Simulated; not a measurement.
**InTe: energy and pressure over a range of volumes**

The task here is to estimate one member of a computed series from the others.

Method: DFT PBE, scalar-relativistic.

## The system as given

Symmetry: Fm-3m, No. 225, cubic system. The conventional cell has a = 5.770 Å, b = 5.770 Å, c = 5.770 Å, α = 90.00°, β = 90.00°, γ = 90.00°. Around In (site symmetry m-3m) lie 6 Te at 2.88 Å. Around Te (site symmetry m-3m) lie 6 In at 2.88 Å.

Coordinates:

```cif
data_structure
_symmetry_space_group_name_H-M 'P 1'
_symmetry_Int_Tables_number 1
_cell_length_a 4.0800
_cell_length_b 4.0800
_cell_length_c 4.0800
_cell_angle_alpha 60.000
_cell_angle_beta 60.000
_cell_angle_gamma 60.000
_cell_volume 48.03
loop_
_atom_site_label
_atom_site_type_symbol
_atom_site_fract_x
_atom_site_fract_y
_atom_site_fract_z
_atom_site_occupancy
In1 In 0.00000 0.00000 0.00000 1
Te1 Te 0.50000 0.50000 0.50000 1
```

The geometry is a database entry used as it stands. It may stem from high pressure or temperature, or be incomplete, so it serves as a test cell.

Atoms are numbered in the order of the input: In1, Te2.

Set-up of the first run:

input.yaml reads:

```yaml
crystal:
  lattice:
    - [0.0, 2.8266069174, 2.8266069174]
    - [2.8266069174, 0.0, 2.8266069174]
    - [2.8266069174, 2.8266069174, 0.0]
  atoms:
    - { symbol: In, position: [0.0, 0.0, 0.0] }
    - { symbol: Te, position: [0.5, 0.5, 0.5] }
kpoints:
  mp_grid: { grid: [10, 10, 10] }
scf:
  occupations: { method: fermi_dirac, width: 0.03 }
hamiltonian:
  xc: pbe
  pseudopotentials: { kind: all_electron, lapw: { basis_error: 0.0005 } }
output:
  forces: true
  stress: true
  eigenvalues: true
```

Steps of the session up to this table: Volume × 0.9405, LAPW; Volume × 0.9405, PAW; Volume × 0.9405, crystal datasets; Volume × 0.98, LAPW; Volume × 0.98, PAW; Volume × 1.02, LAPW; Volume × 1.02, PAW; Volume × 1.06, LAPW; Volume × 1.06, PAW; Volume × 1.06, crystal datasets.

One table of the session follows, with a row left open; its other results are not shown here.

It belongs to the step «The equation of state». 

| method | volume (Å³/atom) | pressure (GPa) |
| --- | --- | --- |
| LAPW | 22.584 | 28.38 |
| LAPW | 23.532 | 22.39 |
| LAPW | 24.013 | 19.72 |
| LAPW | 24.493 | 17.30 |
| LAPW | 25.453 | 13.15 |
| PAW | 22.584 | 28.37 |
| PAW | 23.532 | 22.38 |
| PAW | 24.013 | 19.71 |
| PAW | 24.493 | 17.29 |
| PAW | 25.453 | ? |
| crystal datasets | 22.584 | 28.38 |
| crystal datasets | 24.013 | 19.72 |
| crystal datasets | 25.453 | 13.15 |

**Question.** Estimate the row for PAW, 25.453.

**Answer.** pressure (GPa): 13.14. In the column «pressure (GPa)» it is the lowest.

Caveats from the session: Warnings in the runs' records: gradients without spin orbit, crystal datasets made.

Time and hardware: 13 timed runs behind this (inputs of 2 atoms) took 3.6 to 19 s of wall time each (median 11 s), on one thread (processor not recorded). The program was a development build.
